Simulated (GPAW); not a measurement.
Set up this calculation in GPAW 26.7.0, as an ASE script.

```
Task                : relaxation of cell and atoms
Functional          : BLYP
Dispersion          : D4
Potentials or basis : PAW data sets generated in the run's folder for this functional
Cutoff              : 600 eV
Basis               : pw
k mesh              : 8 × 8 × 8
Occupations         : fermi-dirac, width 0.05 eV
Spin                : no spin polarisation
Eigensolver         : davidson
Maxiter             : 150
Optimizer           : BFGS
Fmax                : 0.02 eV/Å
Max steps           : 60
Convergence         : density=1e-05 forces=0.0001
```

The structure of CdSe lies in CdSe.xyz:

```xyz
2
Lattice="0.0000000000 3.0702711986 3.0702711986 3.0702711986 0.0000000000 3.0702711986 3.0702711986 3.0702711986 0.0000000000" Properties=species:S:1:pos:R:3 pbc="T T T"
Cd     0.0000000000      0.0000000000      0.0000000000
Se     1.5351355993      1.5351355993      1.5351355993
```

Measurements of this composition are mostly on another form, of space group No. 186.

One way to write it, as run:

run.py

```python
from ase.calculators.mixing import SumCalculator
from ase.filters import FrechetCellFilter
from ase.io import read, write
from ase.optimize import BFGS
from dftd4.ase import DFTD4
from gpaw import GPAW, PW, setup_paths

setup_paths.insert(0, '.')

atoms = read('CdSe.xyz')

calc = GPAW(mode=PW(600),
            xc='BLYP',
            kpts={'size': (8, 8, 8), 'gamma': True},
            occupations={'name': 'fermi-dirac', 'width': 0.05},
            nbands=18,
            convergence={'density': 1e-05, 'forces': 0.0001},
            eigensolver='davidson',
            maxiter=150,
            txt='gpaw.txt')
atoms.calc = SumCalculator([calc, DFTD4(method='blyp')])
opt = BFGS(FrechetCellFilter(atoms), trajectory='relax.traj', logfile='-')
done = opt.run(fmax=0.02, steps=60)
calc.write('gs.gpw')
write('result.traj', atoms)
print('Converged:', done)
print('Cell:', atoms.cell.cellpar().round(4))
print('Volume:', round(atoms.get_volume(), 4))
print(atoms.get_scaled_positions().round(5))
```

Potentials or basis: PAW data sets generated in the run's folder for this functional, pw.

Launch:

```console
$ gpaw-setup -f BLYP Cd Se
$ OMP_NUM_THREADS=1 python run.py
```

Results of the run:

* Pressure after relaxing: 0.0 GPa
* Band gap on the k mesh: 0.47 eV, direct
* Dispersion energy per atom: -0.586 eV

Caveat: the relaxation stopped at its first step, so nothing moved; the real-space grid changes only in steps as the cell moves.

Wall time 20 s on 1 thread of Arm Neoverse V1, on a shared host, peak memory 0.17 GiB.
